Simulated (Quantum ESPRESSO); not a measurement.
**YS: single point with PBE**

The system is YS.

```
Y S
1.0
     0.00000    2.74365    2.74365
     2.74365    0.00000    2.74365
     2.74365    2.74365    0.00000
Y S
1 1
Direct
  0.50000 0.50000 0.50000
  0.00000 0.00000 0.00000
```

```yaml
Program: Quantum ESPRESSO 7.5
Task: single point
Functional: PBE
Potentials_or_basis: SSSP 1.3 efficiency PBE
Cutoff: 748 eV
Density_cutoff: 5987 eV
k_mesh: 8 × 8 × 8
Occupations: fermi-dirac, width 0.05 eV
Spin: no spin polarisation
Mixing_beta: 0.5
Most_SCF_iterations: 120
SCF_threshold: 4e-10 Ry
```

```json
{
 "Pressure": "2.3 GPa",
 "Band gap on the k mesh": "none (metal or under the smearing width)"
}
```

Levels at points of the mesh, in eV from the Fermi level:
| k point | band 6 | band 7 | band 8 | band 9 | band 10 | band 11 | band 12 | band 13 |
| --- | --- | --- | --- | --- | --- | --- | --- | --- |
| (0.00, 0.00, 0.00) | -3.46 | -3.46 | -3.46 | -0.18 | -0.18 | -0.18 | 0.65 | 0.65 |
| (0.00, 0.00, -0.50) | -7.14 | -5.29 | -5.29 | 2.02 | 2.69 | 2.78 | 2.78 | 5.88 |
| (0.00, -0.50, -0.50) | -5.56 | -4.16 | -4.16 | -2.34 | 1.89 | 3.24 | 3.81 | 3.81 |

Run time: 26 s on 1 thread of Arm Neoverse V1, on a shared host, peak memory 0.19 GiB.
